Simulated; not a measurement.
# AlGaP2: the cost of one run

Method: DFT PBEsol, scalar-relativistic, plane waves, PAW.

18 further runs of the same task are left out: 18 set aside as unsound or not needed.

## 1. Starting point

Symmetry: P-4m2, No. 115, tetragonal system. The conventional cell has a = 3.859 Å, b = 3.859 Å, c = 5.452 Å, α = 90.00°, β = 90.00°, γ = 90.00°. Around Al (site symmetry -4m2) lie 4 P at 2.36 Å. Ga (site symmetry -4m2) is surrounded by 4 P at 2.36 Å. P (site symmetry 2mm) is surrounded by 2 Ga at 2.36 Å and 2 Al at 2.36 Å.

As a file:

```
CELL_PARAMETERS angstrom
3.85919 0.00000 0.00000
0.00000 3.85919 0.00000
0.00000 0.00000 5.45240
ATOMIC_POSITIONS crystal
Al 0.50000 0.50000 0.50000
Ga 0.00000 0.00000 0.00000
P 0.00000 0.50000 0.24972
P 0.50000 0.00000 0.75028
```

It goes back to an entry of the Materials Project, which need not be the stable form.

It is the result of an earlier relaxation at this level (volume 20.30 Å³/atom; gap on the mesh: 1.48 eV).

## 2. What is varied

Atoms count from 1 in the order of the input.

The energy is mapped over a free internal coordinate and the cell.

- shift of P3 along [0 0 1], its symmetry partners moved as symmetry demands (measured in the relaxed cell): 7 values from −0.250 to 0.250 Å
- volume per atom at fixed shape: 7 values from 17.46 to 23.14 Å³

Nothing else is relaxed (all other coordinates fixed). Energies count from the relaxed crystal. Points are written as (first, second).

## 3. Point (0.083 Å, 17.46 Å³)

input.yaml

```yaml
crystal:
  lattice:
    - [3.6699691044, 0.0, 0.0]
    - [0.0, 3.6699691044, 0.0]
    - [0.0, 0.0, 5.1850689984]
  atoms:
    - { symbol: Al, position: [0.5, 0.5, 0.5] }
    - { symbol: Ga, position: [0.0, 0.0, 0.0] }
    - { symbol: P, position: [0.0, 0.5, 0.2649943796] }
    - { symbol: P, position: [0.5, 0.0, 0.7350056204] }
basis:
  ecutwfc: 420
kpoints:
  mp_grid: { grid: [8, 8, 6] }
hamiltonian:
  xc: pbesol
  pseudopotentials: { kind: paw, paw: { folder: soft_1 } }
scf:
  occupations: { method: gaussian, width: 0.05 }
output:
  forces: true
  stress: true
  eigenvalues: true
```

Started as:

```console
dft run input.yaml --threads 1 --pin off --max-ram 2048MiB --backend cpu --events-out ev --progress --plain --runs-dir out
```

Q: Estimate wall time and peak memory on 1 thread of Arm Neoverse V1, shared host.

About 9 s, with a peak of 0.36 GiB.
